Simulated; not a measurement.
**LuNi2B2C**

Level of theory: DFT, PBE, scalar-relativistic, collinear spin; plane waves to 420 eV with PAW datasets, 12×12×12 k-mesh, Gaussian smearing of 0.05 eV. The datasets are the program's generated set soft_2.

```xyz
6
Lattice="-1.7353 1.7353 5.2780 1.7353 -1.7353 5.2780 1.7353 1.7353 -5.2780" Properties=species:S:1:pos:R:3 pbc="T T T"
B     0.0000    0.0000    3.7856
B     0.0000    0.0000    6.7703
C     0.0000    0.0000    5.2780
Lu    0.0000    0.0000    0.0000
Ni    0.0000    1.7353    2.6390
Ni    1.7353    0.0000    2.6390
```

The chain of runs began from a structure of the Materials Project database, expanded in volume; all values here are this work's own. Such entries can be computed or ordered models and not known phases.

Magnetic state: non-magnetic, site spin moments none.

Cell and atoms are those of this level's equilibrium.

The cell has space group I4/mmm (read at 0.01 Å). In it the stress is 0.02, 0.02, -0.02, 0.00, 0.00, 0.00 GPa and the largest force component 0.001 eV/Å. Each change below starts from this cell, without further relaxation. Stress is in GPa, positive in compression, in the order xx, yy, zz, yz, xz, xy; energies are counted from the cell above and are free energies with the smearing's entropy, which match forces and stress in a metal.

Problem. What happens when atom 2 (B) is moved by 0.02 Å along z?

Solution. The energy changes by 5.3 meV per cell, and the force on it along the shift is -0.526 eV/Å (−F/u = 26.30 eV/Å²). Stress: 0.31, 0.31, -1.37, 0.00, 0.00, 0.00.
```tsv
atom	Fx (eV/Å)	Fy	Fz
B1	0.000	0.000	0.009
B2	0.000	0.000	-0.526
C3	0.000	0.000	0.401
Lu4	0.000	0.000	0.019
Ni5	0.000	0.000	0.049
Ni6	0.000	0.000	0.049
```
In a harmonic crystal the energy would rise by −½F·u = ½ × 26.30 × 0.02² eV = 5.3 meV, which matches.

Problem. What stress follows from an engineering strain of -1 % in xx, atoms carried along?

Solution. 3.08, 1.55, 1.06, 0.00, 0.00, 0.00 GPa; the energy changes by 6.1 meV per cell.
```tsv
atom	Fx (eV/Å)	Fy	Fz
B1	0.000	0.000	0.055
B2	0.000	0.000	-0.055
C3	0.000	0.000	0.000
Lu4	0.000	0.000	0.000
Ni5	0.000	0.000	0.048
Ni6	0.000	0.000	-0.048
```
The change of the stress over the strain gives a clamped-atom stiffness of about 306 GPa for this component, a secant value that lies under the elastic constant in tension and over it in compression, by several per cent for each per cent of strain.
In a harmonic crystal the energy would rise by V(½Cε² − σ₀ε), with σ₀ the stress of the unstrained cell, = 6.1 meV, which matches.

No spin–orbit coupling, a notable omission for heavy elements.

Run times: 3 timed runs behind this (inputs of 6 atoms) took 39 to 86 s of wall time each, on 4 threads of Arm Neoverse V2. Launch command: `dft run input.yaml --threads 4 --pin off --max-ram 7168MiB --backend cpu --events-out ev --progress --plain --runs-dir out`. The hosts were shared, so the times are rough. The program was a development build.
